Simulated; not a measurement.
# Two states of GdNi5

```yaml
crystal:
  lattice:
    - [4.97428, 0.00000, 0.00000]
    - [-2.48714, 4.30785, 0.00000]
    - [0.00000, 0.00000, 4.01772]
  atoms:
    - { symbol: Ni, position: [0.33330, 0.66670, 0.00000] }
    - { symbol: Ni, position: [0.66660, 0.33330, 0.00000] }
    - { symbol: Gd, position: [0.00000, 0.00000, 0.00000] }
    - { symbol: Ni, position: [0.50000, 0.00000, 0.50000] }
    - { symbol: Ni, position: [0.50000, 0.50000, 0.50000] }
    - { symbol: Ni, position: [0.00000, 0.50000, 0.50000] }
```

Single point with PBE. Cutoff 420 eV, PAW datasets, 6×6×6 Γ-centred k mesh, gaussian filling (width 0.1886 eV).

State A: Gd3 up, Ni4 up, Ni5 up, Ni6 up (collinear spin). State B: Gd3 down, Ni4 up, Ni5 up, Ni6 up (collinear spin).

Q: Which state is lower, and how do they differ?

A: State B is lower by 4.2 meV an atom at zero smearing; in free energy at this smearing B lies -3.4 meV an atom from A. So small a gap isn't resolved on this mesh where a state is a metal.

```json
{"state": "A", "free energy (meV/atom)": "3.4", "largest moment in a small sphere (μB)": "6.88", "net moment (μB/cell)": "8.38", "gap on mesh (eV)": "metal", "pressure (GPa)": "-5.4", "largest force (eV/Å)": "0.00"}
{"state": "B", "free energy (meV/atom)": "0.0", "largest moment in a small sphere (μB)": "6.97", "net moment (μB/cell)": "5.49", "gap on mesh (eV)": "metal", "pressure (GPa)": "-5.3", "largest force (eV/Å)": "0.00"}
```

Origin: a database entry at a rescaled volume. Caveats: wide smearing; f shells without a U or exact exchange are poorly placed.

Of two timed runs behind this (inputs of 6 atoms), the shorter took 3.8 min of wall time and the longer 8 min, on one thread of Arm Neoverse V1. Launch command: `dft run input.yaml --threads 1 --pin off --max-ram 2560MiB --backend cpu --events-out ev --progress --plain --runs-dir out`. The hosts were shared, so the times are rough. The program was a development build.
